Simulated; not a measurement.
## SiO₂: opening a crack plane

SiO₂, P6_422, a = 5.060 Å, c = 5.541 Å. This isn't the usual stable structure of the compound. The program: r2SCAN, PAW, 500 eV, Γ-centred 5×5×2 mesh on 18 atoms, Gaussian smearing 0.05 eV; no spin polarisation. One cut on (001) per cell of 18 atoms is opened rigidly by x, between planes of O and Si that stand 0.92 Å apart; y is the energy per area (22.171 Å², 1 eV/Å² = 16.02 J/m²).

| x (Å) | y (J/m²) |
| --- | --- |
| 0.00 | 0.000 |
| 0.25 | 0.605 |
| 0.50 | 2.029 |
| 0.75 | 3.747 |
| 1.00 | ? |
| 1.50 | 7.379 |
| 2.00 | 7.906 |
| 3.00 | 8.173 |
| 4.50 | 8.260 |
| 6.00 | 8.291 |

Fit the universal binding curve y = W[1 − (1 + x/l) e^(−x/l)] to the other rows, give the peak stress, and predict the missing value.

Least squares gives W = 8.40 J/m² and l = 0.478 Å. The stress dy/dx peaks at x = l with W/(e l) = 64.6 GPa, for rigid faces. At x = 1.00: x/l = 2.092, y = 5.194 J/m². The run gave 5.385 J/m², so the fit is 0.191 J/m² too low, within the rms miss on the fitted rows (0.247 J/m²).

Cost: 12 runs of about 16 core-minutes in all, on Oxide Virtual Turin-like Processor (Zen 5) (shared hosts).